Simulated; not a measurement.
CdH2O2: stationary points along a deformation path

Method: DFT PBE, scalar-relativistic, plane waves, PAW. Settings: plane waves to 420 eV, k-mesh 9×9×8 (Γ-centred), Gaussian smearing 0.05 eV. No spin polarisation. Energies are free energies at this smearing, counted from the undisturbed cell; pressure is positive in compression.

The undisturbed cell (as given, not relaxed at this level; it stands at -1.2 GPa, and it needn't be the usual structure):

```
CELL_PARAMETERS angstrom
3.83982 0.00000 0.00000
-1.91991 3.32538 0.00000
0.00000 0.00000 4.44139
ATOMIC_POSITIONS crystal
Cd 0.33333 0.66667 0.98730
H 0.00000 0.00000 0.00808
H 0.66667 0.33333 0.43189
O 0.00000 0.00000 0.78619
O 0.66667 0.33333 0.21189
```

The cell holds layers and no dispersion correction was added, so their binding is poorly described.

At fixed volume and fractional coordinates, lengths along (0.000, 0.000, 1.000) are scaled against those across it; ρ is that ratio over its starting value. V = 11.342 Å³/atom. Δσ is the stress along the axis less the mean stress across it (compression positive).

| ρ | ΔE (meV/atom) | Δσ (GPa) | space group |
| --- | --- | --- | --- |
| 0.800 | 283.4 | 56.80 | P3m1 |
| 0.850 | 146.3 | 39.39 | P3m1 |
| 0.920 | 37.8 | 19.14 | P3m1 |
| 0.960 | 9.3 | 9.29 | P3m1 |
| 1.000 | 0.0 | 0.51 | P3m1 |
| 1.050 | 10.1 | -9.19 | P3m1 |
| 1.100 | 39.7 | -17.62 | P3m1 |
| 1.200 | 141.1 | -31.31 | P3m1 |
| 1.300 | 279.5 | -41.55 | P3m1 |

Task: How does the stress give the slope of the energy, and where is the energy stationary?

Result: Along the path d ln(length) is 2/3 d ln ρ on the axis and −1/3 d ln ρ across it, so dE/d ln ρ = −(2/3) V Δσ: the energy falls with ρ where Δσ is positive. Δσ vanishes or changes sign between ρ = 1.000 and 1.050, a minimum (near 1.00 by linear interpolation). Pairs of stationary points between two samples would go unseen, and could change a minimum read from distant neighbours into a maximum.

Task: Integrate that slope from ρ = 1 to 0.850 by the trapezoid rule.

Result: With V/N in Å³ and 1 eV/Å³ = 160.2 GPa the slopes at ρ = 1.000, 0.960, 0.920, 0.850 are -24, -439, -903, -1859 meV/atom per unit of ln ρ. The steps add 9.4 + 28.6 + 109.3 = 147.3 meV/atom, against 146.3 from the energies; the trapezoid rule misses the curvature of the slope within each step.

Forces appear on the atoms along this scan, and letting them relax would lower the energy and soften the response.

Run times: 9 of the runs behind this (PBE single point; inputs of 5 atoms) took 7.7 to 13 s of wall time each (median 9.1 s), on one thread (processor not recorded). The program was a development build.
